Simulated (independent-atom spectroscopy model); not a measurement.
# Simulated characterisation of K₃LuCl₆

Density 2.547 g/cm³ (from a DFT-relaxed cell); formula mass 505 g/mol; mass fractions K 23.2 %, Lu 34.6 %, Cl 42.1 %.

**Photoelectron survey.** Simulated without chemical shifts from Dirac-Slater cross sections, dipole angular factors and TPP-2M paths; analyser transmission is flat. The TPP-2M gap parameter is set to 0, which shortens the paths if the solid is an insulator. At this photon energy non-dipole terms are ignored and TPP-2M is extrapolated. Listed are full shells bound by more than 14 eV, with kinetic energy above 150 eV and area above 1 % of the strongest (a doublet is listed only if both partners pass the cuts on binding and kinetic energy, and then whole if its stronger partner passes 1 %); Auger lines and the 2s levels of N, O and F are left out, and shallow levels are bands in real solids.

Conditions: photon energy 9251.7 eV, 54.7° between source and analyser.

| binding energy (eV) | assignment | relative intensity |
| --- | --- | --- |
| 26.7 | Lu 5p3/2 | 1.3 |
| 33.6 | Lu 5p1/2 | 0.80 |
| 196.3 | Lu 4d5/2 | 4.8 |
| 200.0 | Cl 2p3/2 | 1.4 |
| 202.0 | Cl 2p1/2 | 0.73 |
| 206.1 | Lu 4d3/2 | 3.6 |
| 270.0 | Cl 2s | 9.0 |
| 294.6 | K 2p3/2 | 1.4 |
| 297.3 | K 2p1/2 | 0.72 |
| 359.2 | Lu 4p3/2 | 9.5 |
| 378.6 | K 2s | 6.9 |
| 412.4 | Lu 4p1/2 | 5.7 |
| 506.8 | Lu 4s | 5.6 |
| 1589.0 | Lu 3d5/2 | 21.5 |
| 1639.0 | Lu 3d3/2 | 16.1 |
| 2024.0 | Lu 3p3/2 | 36.6 |
| 2264.0 | Lu 3p1/2 | 20.9 |
| 2491.0 | Lu 3s | 17.6 |
| 2822.0 | Cl 1s | 100.0 |
| 3608.4 | K 1s | 67.8 |

**Electron mean free paths.** Computed with TPP-2M (inelastic) and free-atom Dirac partial waves (elastic, transport); the effective attenuation length for overlayers is L = λ(1 − 0.738 ω) with albedo ω = λ/(λ + λ_tr). The TPP-2M gap parameter is set to 0, which shortens the paths if the solid is an insulator. Both formulas are extrapolated above 2 keV.

TPP-2M valence count per formula unit: 54; free-electron plasmon energy 15.0 eV.

```csv
energy (eV),inelastic λ (nm),elastic (nm),transport (nm),albedo,attenuation length (nm)
200,0.769,0.775,2.37,0.245,0.630
300,0.999,0.971,3.55,0.219,0.837
1000,2.42,1.93,14.1,0.146,2.16
1060,2.53,2.00,15.3,0.142,2.27
3000,5.87,3.97,63.7,0.084,5.50
5000,8.99,5.73,136,0.062,8.58
8000,13.4,8.20,284,0.045,12.9
8490,14.1,8.58,312,0.043,13.6
```
